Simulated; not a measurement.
# Hf: equation of state with LDA

Hf:

```
Hf
1.0
    -1.80500    1.80500    1.80500
     1.80500   -1.80500    1.80500
     1.80500    1.80500   -1.80500
Hf
1
Direct
  0.00000 0.00000 0.00000
```

This isn't the form of Hf at room conditions, which is hcp.

| Quantity | Value |
| --- | --- |
| Program | unnamed code |
| Task | equation of state |
| Functional | LDA |
| Potentials or basis | built-in PAW |
| Cutoff | 420 eV |
| Density cutoff | 1680 eV |
| k mesh | 10 × 10 × 10 |
| Occupations | fermi-dirac, width 0.05 eV |
| Spin | no spin polarisation |

* Equilibrium volume: 20.45 Å³/atom (rough: see the caveat)
* Bulk modulus: 115 GPa (rough)

Energy against volume, from the lowest point:
| volume (Å³/atom) | energy (meV/atom) |
| --- | --- |
| 22.112 | 0.00 |
| 22.582 | 25.68 |
| 23.052 | 56.26 |
| 23.523 | 91.28 |
| 23.993 | 130.34 |
| 24.464 | 173.02 |
| 24.934 | 218.97 |

All runs of the series together: 5.8 s on 2 threads of AMD EPYC 7R43 64-Core Processor (Zen 3), with other jobs on the host.

Caveat: the minimum lies near or beyond the end of the volumes run. The run has no spin-orbit coupling, so splittings on Hf are missing.
